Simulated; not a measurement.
LuSb:

```xyz
2
Lattice="0.0000 3.0393 3.0393 3.0393 0.0000 3.0393 3.0393 3.0393 0.0000" Properties=species:S:1:pos:R:3 pbc="T T T"
Lu    0.0000    0.0000    0.0000
Sb    3.0393    3.0393    3.0393
```

The cell is a database's computed one.

Base run:

```yaml
Program: an electronic-structure code
Functional: PBEsol
Potentials_or_basis: all-electron LAPW, non-relativistic
Cutoff: 218 eV (chosen from the basis error)
Basis_error_allowed: 0.001 eV/atom
k_mesh: 8 × 8 × 8
Occupations: fermi-dirac, width 0.05 eV
Spin: no spin polarisation
```

Its results: pressure 0.4 GPa.

Q: The run is repeated on the same cell with these changes: potentials or basis from all-electron LAPW, non-relativistic to all-electron PAW datasets made for the crystal. What comes out?

A: Pressure -2.5 GPa.

Caveats: relativity is left out, which matters for the heavier elements (some runs).

The runs don't all hold the same shells in valence.

Of two timed runs behind this (PBEsol band structure; inputs of 2 atoms), the shorter took 14 s of wall time and the longer 19 s, on one thread of AMD EPYC 7R43 (Zen 3). The hosts were shared, so the times are rough. The program was a development build.
